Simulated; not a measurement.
Run this with the program, Python API and show what comes out.

Script `plan_rh3pb2s2.py`:
```python
'''Dry run for Rh3Pb2S2: grids, bands and k-points.'''

import warnings

import dft as az

warnings.simplefilter('ignore', az.DeckWarning)

cell = (
    az.Lattice.of([2.880704, 1.663175, 4.647359], [-2.880704, 1.663175, 4.647359], [0.0, -3.326351, 4.647359])
    .atom('Rh', [0.5, 0.0, 0.0])
    .atom('Rh', [0.0, 0.0, 0.5])
    .atom('Rh', [0.0, 0.5, 0.0])
    .atom('Pb', [0.5, 0.5, 0.5])
    .atom('Pb', [0.0, 0.0, 0.0])
    .atom('S', [0.717704, 0.717704, 0.717704])
    .atom('S', [0.282296, 0.282296, 0.282296])
)

model = cell.calculation().kpoints(density=3.8).occupations('cold', width=0.1).basis(450)
session = model.session()
print('features:', ', '.join(session.active_features))
print('SCF threshold (eV):', session.dr2_threshold)
planned = session.plan(dry_run=True)
told = planned.describe()
for name in ('ecut_ev', 'ecutrho_ev', 'n_bands', 'nominal_top_band', 'n_pw_range', 'fft_dense', 'fft_smooth', 'n_sym_ops', 'cell_volume_ang3'):
    print(f'{name:18s} {told[name]}')
for notice in planned.prep()['deck_notices']:
    print('resolved:', notice['kind'])
```

Output of `python plan_rh3pb2s2.py`:
```text
features: AnyPaw, Paw, PbeFamilyXc, FractionalOccupations, ColdSmearing
SCF threshold (eV): 1e-07
ecut_ev            450.0
ecutrho_ev         1800.0
n_bands            53
nominal_top_band   46
n_pw_range         [2863, 2914]
fft_dense          [40, 40, 40]
fft_smooth         [40, 40, 40]
n_sym_ops          12
cell_volume_ang3   133.5962117870995
resolved: structure_snapped_to_symmetry_deviation_below_warning_threshold
resolved: cutoff_auto_derived
resolved: n_bands_auto_derived
resolved: mixing_algorithm_auto_resolved
resolved: check_enabled
```

The structure comes from a database and needn't be a stable phase.

The run behind this (7 atoms in its input) needed 1 s of wall time on one thread of Arm Neoverse N1. The host was shared, and the program was a development build.
